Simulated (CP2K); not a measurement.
Runs of CP2K 2026.2 on ZrO2. All rows change the cell; the cell of one of them follows. Symmetry: P2_1/c, No. 14, monoclinic system. The conventional cell has a = 5.149 Å, b = 5.202 Å, c = 5.219 Å, α = 90.00°, β = 99.35°, γ = 90.00°. Zr (site symmetry 1) is surrounded by 7 O at 2.05 to 2.24 Å. O (site symmetry 1) is surrounded by 3 Zr at 2.05 to 2.12 Å. O (site symmetry 1) is surrounded by 4 Zr at 2.13 to 2.24 Å. 

| cell | gap on the mesh (eV) | pressure (GPa) | largest force (eV/Å) |
| --- | --- | --- | --- |
| strain_c = -0.02 | 3.68 | (a) | 0.26 |
| strain_c = 0 | (c) | 7.2 | 0.17 |
| strain_c = 0.02 | 3.61 | 2.7 | 0.19 |
| strain_c = -0.04 | 3.71 | 18.1 | 0.53 |
| strain_c = 0.04 | 3.57 | -1.4 | (b) |

Alike in all rows: task atomic charges; level PBE; potentials or basis POTENTIAL_UZH Zr GTH-PBE-q12, O GTH-PBE-q6; DZVP-MOLOPT-PBE-GTH basis; no spin polarisation; k mesh 4 × 4 × 4; smearing fermi-dirac 0.05 eV.

Estimate the missing entries.

(a) 12.3; (b) 0.27; (c) 3.65.

Caveats: the basis of atomic orbitals isn't converged, which shifts pressures, moduli and gaps.

A k mesh can miss the band edges, and the runs leave out spin-orbit coupling on Zr.

Cost: 5 timed runs behind this (inputs of 12 atoms) needed 2.7 to 2.9 min of wall time each (median 2.8 min), on one thread of Arm Neoverse V2. Launch command: `OMP_NUM_THREADS=1 cp2k.psmp -i zro2_charges.inp -o zro2_charges.out`. The hosts were shared, so the times are rough.
